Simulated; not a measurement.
# Settings compared: AlFe2B2

Input:

```yaml
crystal:
  lattice:
    - [2.900105, 0.0, 0.0]
    - [1.450053, -5.479741, 0.0]
    - [0.0, 0.0, -2.852481]
  atoms:
    - { symbol: Al, position: [0.0, 0.0, 0.0] }
    - { symbol: B, position: [0.22, 0.56, 0.0] }
    - { symbol: B, position: [0.78, 0.44, 0.0] }
    - { symbol: Fe, position: [0.352, 0.296, 0.5] }
    - { symbol: Fe, position: [0.648, 0.704, 0.5] }
  symmetry: { tolerance: 0.0003 }
kpoints:
  mp_grid: { grid: [6, 6, 6], shift: [0, 0, 0] }
magnetization:
  spin_polarized: false
scf:
  occupations: { method: fermi_dirac, width: 0.0129 }
hamiltonian:
  pseudopotentials: { kind: paw }
  xc: pbesol
basis:
  ecutwfc: 420
output:
  forces: true
  stress: true
  eigenvalues: true
relax:
  max_steps: 40
  cell: {}
```

Launch command:

```bash
dft run input.yaml --threads 1 --pin off --max-ram 2560MiB --backend cpu --events-out ev --progress --plain --runs-dir out
```

Origin of the cell: a database entry, scaled a little.

Output of this run (shortened):

```
SCF iter   1: F=—  HF=-9729.169920 eV  Δρ=1.38e-2  dr2=5.24e-2
SCF iter   2: F=—  HF=-9729.161855 eV  Δρ=3.73e-3  dr2=3.92e-3  defer=32
SCF iter   3: F=—  HF=-9729.161295 eV  Δρ=8.69e-4  dr2=2.05e-4  defer=32
SCF iter   4: F=—  HF=-9729.161236 eV  Δρ=3.35e-4  dr2=2.47e-5  defer=32
SCF iter   5: F=—  HF=-9729.161299 eV  Δρ=1.28e-4  dr2=6.51e-6  defer=32
SCF iter   6: F=—  HF=-9729.161299 eV  Δρ=1.96e-5  dr2=1.29e-7  defer=32
SCF iter   7: F=-9729.161299 eV  HF=-9729.161299 eV  Δρ=9.62e-6  dr2=1.93e-8
relax step   1: F+E_penalty+E_count = -9729.161299 eV  Δ(F+E_penalty+E_count) = +0.000e0 eV  max|allowed force component| = 2.988e0 eV/Å  Δτ_max = 0.0000 Å  P = -0.347 GPa  Ω = 45.331 Å³  (7 […]
relax step   2: F+E_penalty+E_count = -9729.420981 eV  Δ(F+E_penalty+E_count) = -2.597e-1 eV  max|allowed force component| = 2.231e0 eV/Å  Δτ_max = 0.0394 Å  P = +0.118 GPa  Ω = 44.645 Å³  en […]
relax step   3: F+E_penalty+E_count = -9729.747416 eV  Δ(F+E_penalty+E_count) = -3.264e-1 eV  max|allowed force component| = 1.680e-1 eV/Å  Δτ_max = 0.1219 Å  P = +2.456 GPa  Ω = 43.056 Å³  e […]
relax step   4: F+E_penalty+E_count = -9729.773966 eV  Δ(F+E_penalty+E_count) = -2.655e-2 eV  max|allowed force component| = 1.844e-1 eV/Å  Δτ_max = 0.0130 Å  P = -0.743 GPa  Ω = 43.611 Å³  e […]
relax step   5: F+E_penalty+E_count = -9729.776402 eV  Δ(F+E_penalty+E_count) = -2.436e-3 eV  max|allowed force component| = 3.019e-2 eV/Å  Δτ_max = 0.0086 Å  P = +0.835 GPa  Ω = 43.457 Å³  e […]
relax step   6: F+E_penalty+E_count = -9729.776679 eV  Δ(F+E_penalty+E_count) = -2.768e-4 eV  max|allowed force component| = 8.508e-3 eV/Å  Δτ_max = 0.0003 Å  P = -0.374 GPa  Ω = 43.657 Å³  e […]
relax step   7: F+E_penalty+E_count = -9729.776825 eV  Δ(F+E_penalty+E_count) = -1.458e-4 eV  max|allowed force component| = 1.995e-3 eV/Å  Δτ_max = 0.0001 Å  P = -0.010 GPa  Ω = 43.599 Å³  e […]
relax step   8: F+E_penalty+E_count = -9729.776832 eV  Δ(F+E_penalty+E_count) = -7.659e-6 eV  max|allowed force component| = 9.836e-4 eV/Å  Δτ_max = 0.0001 Å  P = -0.000 GPa  Ω = 43.598 Å³  e […]
relax step   9: F+E_penalty+E_count = -9729.776364 eV  Δ(F+E_penalty+E_count) = +4.685e-4 eV  max|allowed force component| = 1.790e-3 eV/Å  Δτ_max = 0.0000 Å  P = -0.002 GPa  Ω = 43.598 Å³  stress off target by 9.21e-2 GPa […]
relax step  10: F+E_penalty+E_count = -9729.776370 eV  Δ(F+E_penalty+E_count) = -6.205e-6 eV  max|allowed force component| = 4.750e-4 eV/Å  Δτ_max = 0.0001 Å  P = +0.001 GPa  Ω = 43.597 Å³  e […]
relax step  11: F+E_penalty+E_count = -9729.776383 eV  Δ(F+E_penalty+E_count) = -1.281e-5 eV  max|allowed force component| = 4.831e-4 eV/Å  Δτ_max = 0.0000 Å  P = +0.001 GPa  Ω = 43.597 Å³  stress off target by 3.42e-3 GPa […]
SCF 11 converged in 8 iterations: F = -9729.776383 eV  dr2 = 1.63e-14
basis re-selected at this cell: Δ(F+E_penalty+E_count) = -1.281e-5 eV, ΔP = -0.000 GPa vs the last step (what re-selecting the basis moved, of the pressure what is left beyond the Pulay corre […]
SCF converged after 8 iterations
Free energy (F): -9729.776383 eV
Harris-Foulkes:  -9729.776383 eV  (|F-HF|=1.82e-12)
Internal energy: -9729.774566 eV  (E = F + TS)
E sigma→0 (E₀):  -9729.775475 eV
Entropy (-TS):   -0.001816 eV (-0.363 meV/atom)
Fermi energy:    16.640012 eV
--- Per-component energies (eV) ---
  E_band       = -408.567209
  E_kinetic    = 845.939120
  E_local      = -5558.117750  (includes V_loc(G=0)·N_el)
  E_nonlocal   = 462.908018
  E_hartree    = 2429.138168
  E_xc         = -345.844651
  E_vxc        = -419.128429  (∫ρ·V_xc dr)
  E_paw        = -3272.086702  (= ΣΔE_a)
  E_vpaw       = -598.446104  (= ΣTr[D̂ρ^β])
  E_aug_tail   = 0.001595  (compensation charges beyond the density's cutoff)
  E_ewald      = -4292.119329
  E_core_change = 0.406964  (= ΣΔE_core)
  E_smearing   = -0.001816  (= −TS)
  Σ components = -9729.776383   (vs F -9729.776383, Δ=0.00e0)
--- Forces (eV/Å), atoms counted from 1 ---
  atom   1  Al    -0.000000     0.000000     0.000000
  atom   2  B     -0.000000     0.000483     0.000000
  atom   3  B      0.000000    -0.000483     0.000000
  atom   4  Fe    -0.000000     0.000015     0.000000
  atom   5  Fe     0.000000    -0.000015     0.000000
  max |Σ_I F_I| component: 0.0 eV/Å
--- Stress (GPa, compression-positive) ---
        0.003419       0.000000       0.000000
        0.000000       0.002565      -0.000000
        0.000000      -0.000000      -0.002712
  P = ⅓ Tr σ = 0.0011 GPa (0.011 kbar)
--- Relaxed structure (9 steps of the walk, 9 accepted, 2 SCFs on fresh bases) ---
  F+E_penalty+E_count = -9729.776383 eV   max|allowed force component| = 4.831e-4 eV/Å   (the final SCF, on the basis selected at the relaxed cell)
  cell:  # Å, volume = 43.5968 Å³
    - [2.945975, 1.344e-7, 0.0]
    - [1.472988, -5.565599, 0.0]
    - [0.0, 0.0, -2.658971]
  atoms:
    - { symbol: Al, position: [0.0, -1.899e-19, 0.0] }
    - { symbol: B, position: [0.205886, 0.588228, 0.0] }
    - { symbol: B, position: [0.794114, 0.411772, 0.0] }
    - { symbol: Fe, position: [0.353332, 0.293336, 0.500000] }
    - { symbol: Fe, position: [0.646668, 0.706664, 0.500000] }
```

The same input was run again with these changes:

1. `basis.ecutrho_ratio` default → 4; `basis.xc_grid` default → 3
2. `hamiltonian.hubbard` default → { sites: [{ species: Fe, l: d, u_eff: 5.0 }], double_counting: amf }; `kpoints.mp_grid.grid` [6, 6, 6] → [2, 2, 2]; `basis.ecutrho_ratio` default → 6
3. `crystal.symmetry` { tolerance: 0.0003 } → { detect: false }
4. `basis.ecutrho_ratio` default → 2; `scf.max_iter` default → 60

| run | end | SCF iterations | volume (Å³/atom) | max force component (eV/Å) | gap on mesh (eV) | moment (μB) | ΔE(σ→0) (meV/atom) |
| --- | --- | --- | --- | --- | --- | --- | --- |
| base | converged | 73 | 8.72 | 0.000 | – | – | 0 |
| 1 | converged | 73 | 8.72 | 0.000 | – | – | 0.00 |
| 2 | converged | 83 | 8.88 | 0.000 | – | – | – |
| 3 | converged | 75 | 8.72 | 0.001 | – | – | 0.00 |
| 4 | converged | 66 | 8.72 | 0.001 | – | – | -0.57 |

Energies are compared only where functional, datasets, charge and starting cell are the same.

Not properties of the system: run 2 (too coarse or loose: `kpoints.mp_grid.grid` = [2, 2, 2]).

Caveats of the base run: no spin polarisation, so a magnetic state may lie lower; the database entry stands far from equilibrium and may be faulty; the k mesh is coarse if the cell is a metal; the relaxation held the start's symmetry, so the end may be a saddle point.

Run 3: the displaced walk ended near the symmetry of the start; the program displaced the start to leave a saddle point.
Run 4: the cutoff lies below the datasets' advice.

Time of the base run: 37 s on 1 thread of Arm Neoverse V2, on a shared host, peak memory 0.36 GiB, from the program's own first density.
